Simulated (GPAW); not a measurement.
Write an ASE script for GPAW 26.7.0 that does the following.

```yaml
Task: relaxation of the atoms
Functional: PBE
Potentials_or_basis: GPAW PAW data sets (gpaw-data 1.2.1)
Cutoff: 600 eV
Basis: pw
k_mesh: 9 × 9 × 9
Occupations: fermi-dirac, width 0.05 eV
Spin: no spin polarisation
Maxiter: 150
Optimizer: BFGS
Fmax: 0.02 eV/Å
Max_steps: 60
Convergence: density=1e-05 forces=0.0001
```

The structure of AlRh lies in POSCAR:

```
AlRh
1.0
    2.9475492453      0.0000000000      0.0000000000
    0.0000000000      2.9773224700      0.0000000000
    0.0000000000      0.0000000000      2.9773224700
Rh Al
1 1
Direct
    0.5000000000      0.5000000000      0.5000000000
    0.0000000000      0.0000000000      0.0000000000
```

The cell comes from a database or a generator and needn't be the stable form of this composition.

The cell isn't the ideal one: strain = -0.01.

One way to write it, as run:

run.py

```python
from ase.io import read, write
from ase.optimize import BFGS
from gpaw import GPAW, PW

atoms = read('POSCAR')

calc = GPAW(mode=PW(600),
            xc='PBE',
            kpts={'size': (9, 9, 9), 'gamma': True},
            occupations={'name': 'fermi-dirac', 'width': 0.05},
            nbands=19,
            convergence={'density': 1e-05, 'forces': 0.0001},
            maxiter=150,
            txt='gpaw.txt')
atoms.calc = calc
opt = BFGS(atoms, trajectory='relax.traj', logfile='-')
done = opt.run(fmax=0.02, steps=60)
calc.write('gs.gpw')
write('result.traj', atoms)
print('Converged:', done)
print('Cell:', atoms.cell.cellpar().round(4))
print('Volume:', round(atoms.get_volume(), 4))
print(atoms.get_scaled_positions().round(5))
```

Potentials or basis: GPAW PAW data sets (gpaw-data 1.2.1), pw.

Run with:

```bash
$ OMP_NUM_THREADS=1 python run.py
```

It gave:

- Band gap on the k mesh: none (metal or under the smearing width)

Caveat: the density grid can change from cell to cell, which puts small steps into energies and stress; the relaxation stopped at its first step, so nothing moved; the real-space grid changes only in steps as the cell moves.

Wall time 43 s on 1 thread of Arm Neoverse N1, with other jobs on the host, peak memory 0.16 GiB.
